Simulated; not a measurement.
MnIr:

```
CELL_PARAMETERS angstrom
1.32460 0.76476 4.23986
-1.32460 0.76476 4.23986
0.00000 -1.52951 4.23986
ATOMIC_POSITIONS crystal
Ir 0.00000 0.00000 0.00000
Mn 0.50000 0.50000 0.50000
```

The cell comes from a database or a generator and needn't be the stable form of this composition.

Base run:

```yaml
Program: an electronic-structure code
Functional: PBEsol
Potentials_or_basis: all-electron LAPW, scalar-relativistic
Cutoff: 300 eV (chosen from the basis error)
Basis_error_allowed: 0.001 eV/atom
k_mesh: 12 × 12 × 12
Occupations: fermi-dirac, width 0.05 eV
Spin: collinear spin, ferromagnetic start
Starting_moments: "[0.6, 4.0] μB"
```

Its results: pressure -7.7 GPa; net moment 1.20 μB per cell; site moments Ir -0.06; Mn +1.26 μB.

The run is repeated on the same cell with these changes: functional from PBEsol to r2SCAN. What comes out?

Pressure 22.8 GPa; net moment 3.32 μB per cell; site moments Ir -0.01; Mn +3.34 μB.

Caveats: the moment fell far below its start of 4 μB, so a state of higher moment may lie lower in energy (some runs).

Wall-clock times with 2 atoms in the input: PBEsol band structure, 95 s; r2SCAN band structure, 2.2 min. They ran on 2 threads of Arm Neoverse V1. This isn't a like-for-like benchmark. The hosts were shared, so the times are rough. The program was a development build.
